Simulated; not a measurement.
TiTe:

```xyz
4
Lattice="3.8420 0.0000 0.0000 -1.9210 3.3273 0.0000 0.0000 0.0000 6.4030" Properties=species:S:1:pos:R:3 pbc="T T T"
Te    1.9210    1.1091    4.8022
Te    0.0000    2.2182    1.6007
Ti    0.0000    0.0000    3.2015
Ti    0.0000    0.0000    0.0000
```

Base run:

| Item | Value |
| --- | --- |
| Program | unnamed code |
| Functional | r2SCAN |
| Potentials or basis | all-electron LAPW, scalar-relativistic |
| Cutoff | 231 eV (chosen from the basis error) |
| Basis error allowed | 0.002 eV/atom |
| k mesh | 8 × 8 × 4 |
| Occupations | fermi-dirac, width 0.05 eV |
| Spin | no spin polarisation |

Its results: pressure 7.6 GPa.

The run is repeated on the same cell with these changes: functional from r2SCAN to PBEsol. What comes out?

Pressure 3.4 GPa.

Wall times with 4 atoms in the input: PBEsol band structure, 18 s; r2SCAN band structure, 20 s. They ran on 2 threads of Arm Neoverse V2. This isn't a like-for-like benchmark. The hosts were shared, and the program was a development build.
